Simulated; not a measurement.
## Ta$_{4}$N$_{5}$: an elastic constant from a strain scan

These are results of DFT r2SCAN, scalar-relativistic, plane waves, PAW, not measurements. Settings: plane waves to 500 eV, k-mesh 12×12×12 (Γ-centred), Gaussian smearing 0.15 eV. Spin–orbit coupling is left out, which can shift energies with elements as heavy as these. No spin polarisation. Energies are free energies at this smearing, counted from the undisturbed cell; pressure is positive in compression.

The undisturbed cell (relaxed at this level; it needn't be the usual structure):

```xyz
9
Lattice="-3.4327 3.4327 2.1319 3.4327 -3.4327 2.1319 3.4327 3.4327 -2.1319" Properties=species:S:1:pos:R:3 pbc="T T T"
Ta    0.7250    1.9425    2.1319
Ta    1.9425   -0.7250    2.1319
Ta    1.4902    4.1577    0.0000
Ta    2.7077    1.4902    0.0000
N     0.0000    0.0000    2.1319
N    -1.3146    2.8031    2.1319
N     2.8031    1.3146    2.1319
N     0.6296    2.1181    0.0000
N     4.7473    0.6296    0.0000
```

The cell is strained by ε times the Voigt pattern (0, 0, 1, 0, 0, 0) (xx, yy, zz, yz, xz, xy; engineering shear) with fractional coordinates fixed. The cell holds 9 atoms in V0 = 100.48 Å³. The stress column is τ = (1/V0) dE/dε, got from the stress tensor σ (compression positive) at each point as −det(1 + εP) σ : P(1 + εP)⁻¹, with P the pattern as a tensor.

| ε | ΔE (meV/atom) | τ (GPa) |
| --- | --- | --- |
| -0.0200 | ? | ? |
| -0.0100 | 3.103 | -8.701 |
| 0.0000 | 0.000 | -0.360 |
| 0.0050 | 0.549 | 3.471 |
| 0.0150 | 5.461 | 10.488 |

Problem. Which combination of elastic constants does this scan measure, and how large is it?

Solution. For small ε, τ = τ0 + Kε with K = pᵀCp, which for this pattern is C33 in the Cartesian frame shown. The parabola through τ at ε = -0.0100, 0 and 0.0050 has slope K = 789 GPa at zero. The energies per cell, E = NΔE, of the same two points give K = 2[E(ε₊)/ε₊ − E(ε₋)/ε₋]/[(ε₊ − ε₋)V0] = 804 GPa, in agreement. These are clamped-ion values.

Problem. Predict the withheld row at ε = -0.0200 from the harmonic law, and compare.

Solution. ΔE = V0(τ0 ε + Kε²/2)/N = 11.496 meV/atom and τ = -16.14 GPa. The calculation gives 12.349 meV/atom and -18.00 GPa: the energy lies 7 % above the harmonic value, as bonds stiffen under compression.

Forces appear on the atoms along this scan, and letting them relax would lower the energy and soften the response. In a metal these slopes depend on the k mesh and the smearing.

Cost: 5 runs of about 21 core-minutes in all, on Intel Xeon Processor @ 2.50GHz (Skylake/Cascade Lake) (shared hosts).